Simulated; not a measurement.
Input and command of a calculation (plane waves; scalar-relativistic PAW potentials unless the input names others):

```yaml
crystal:
  lattice:
    - [2.9420968955, 0.0, 0.0]
    - [-1.4710484477, 2.5479306519, 0.0]
    - [0.0, 0.0, 5.3023476415]
  atoms:
    - { symbol: Ti, position: [0.0, 0.0, 0.0] }
    - { symbol: Ti, position: [0.0, 0.0, 0.5] }
    - { symbol: H, position: [0.66666667, 0.33333333, 0.75] }
    - { symbol: H, position: [0.33333333, 0.66666667, 0.25] }
basis:
  ecutwfc: 420
kpoints:
  mp_grid: { grid: [18, 18, 8] }
hamiltonian:
  xc: pbe
scf:
  occupations: { method: gaussian, width: 2.0 }
  max_iter: 75
output:
  forces: true
  eigenvalues: true
  stress: true
```

```bash
dft run input.yaml --threads 1 --pin off --max-ram 1331MiB --backend cpu --events-out ev --progress --plain --runs-dir out
```

Abridged log:
```
Basis set: ecut = 420 eV, 761 PW (Γ), exchange–correlation on 40×40×72 points (8 copies of the dense FFT grid, shifted against one another)
Bands: 21, of which v1, the nominal top of the filled ones, is band 13 counted from 1 (12 counted from 0)
Symmetry: 24 space group operations
k-points: 185 of 2592
SCF iter   1: F=—  HF=-5034.411765 eV  |F-HF|=—  |Δ(HF+E_count)|=         —  Δρ=2.58e-2  dr2=1.43e-1  ethr=1.77e-3  ⟨swp⟩=4.8  Hψ=34640  notcnv=0
automatic band count: the SCF goes on with 29 bands, as 21 were too few: the levels above may hold too much charge
SCF iter   2: F=—  HF=-5034.386160 eV  |F-HF|=—  |Δ(HF+E_count)|=   2.56e-2  Δρ=1.35e-2  dr2=3.85e-2  ethr=5.48e-4  ⟨swp⟩=1.0  Hψ=6845  notcnv=0
SCF iter   3: F=—  HF=-5034.380787 eV  |F-HF|=—  |Δ(HF+E_count)|=   5.37e-3  Δρ=1.97e-3  dr2=8.97e-4  ethr=1.48e-4  ⟨swp⟩=1.8  Hψ=6167  notcnv=0
SCF iter   4: F=—  HF=-5034.380951 eV  |F-HF|=—  |Δ(HF+E_count)|=   1.63e-4  Δρ=2.96e-4  dr2=1.47e-5  ethr=3.45e-6  ⟨swp⟩=2.0  Hψ=6838  notcnv=0
SCF iter   5: F=—  HF=-5034.381005 eV  |F-HF|=—  |Δ(HF+E_count)|=   5.38e-5  Δρ=3.83e-5  dr2=3.30e-7  ethr=5.65e-8  ⟨swp⟩=2.9  Hψ=7622  notcnv=0
SCF iter   6: F=-5034.381005 eV  HF=-5034.381005 eV  |F-HF|=3.94e-9  |Δ(HF+E_count)|=   1.60e-7  Δρ=8.50e-6  dr2=2.04e-8  ethr=3.85e-10  ⟨swp⟩=6.9  Hψ=21949  notcnv=0
SCF 1 converged in 6 iterations: F = -5034.381005 eV  dr2 = 2.04e-8
SCF converged after 6 iterations
Free energy (F): -5034.381005 eV
Harris-Foulkes:  -5034.381005 eV  (|F-HF|=3.94e-9)
Internal energy: -5028.781691 eV  (E = F + TS)
E sigma→0 (E₀):  -5031.581348 eV
Entropy (-TS):   -5.599314 eV (-1399.828 meV/atom)
Fermi energy:    12.619092 eV
--- Forces (eV/Å), atoms counted from 1 ---
  atom   1  Ti     0.00000000     0.00000000     0.00000000
  atom   2  Ti     0.00000000     0.00000000     0.00000000
  atom   3  H      0.00000000     0.00000000     0.00000000
  atom   4  H      0.00000000     0.00000000     0.00000000
--- Stress (GPa, compression-positive) ---
        3.804367       0.000000       0.000000
        0.000000       3.804367       0.000000
        0.000000       0.000000       9.552543
  P = ⅓ Tr σ = 5.7204 GPa (57.204 kbar)
```

Question: What is wrong with this input?

Answer: The fault is a smearing of electronvolts (scf.occupations: {"method": "gaussian", "width": 0.1} → {"method": "gaussian", "width": 2.0}, the first being the value of the sound run). Setting it back cures it. The run converged all the same, with an energy at zero smearing 8.31 meV/atom above the reference's, pressure 5.72 GPa, largest force 0.000 eV/Å, no gap on the mesh, so convergence alone doesn't show that an input is right. A reference run from the same start on usual settings converged with pressure -5.96 GPa, largest force 0.000 eV/Å, no gap on the mesh.

Timing: of two timed runs behind this (inputs of 4 atoms), the shorter needed 12 s of wall time and the longer 18 s, on one thread (processor not recorded). Of these: PBE single point, 12 s. The program was a development build.
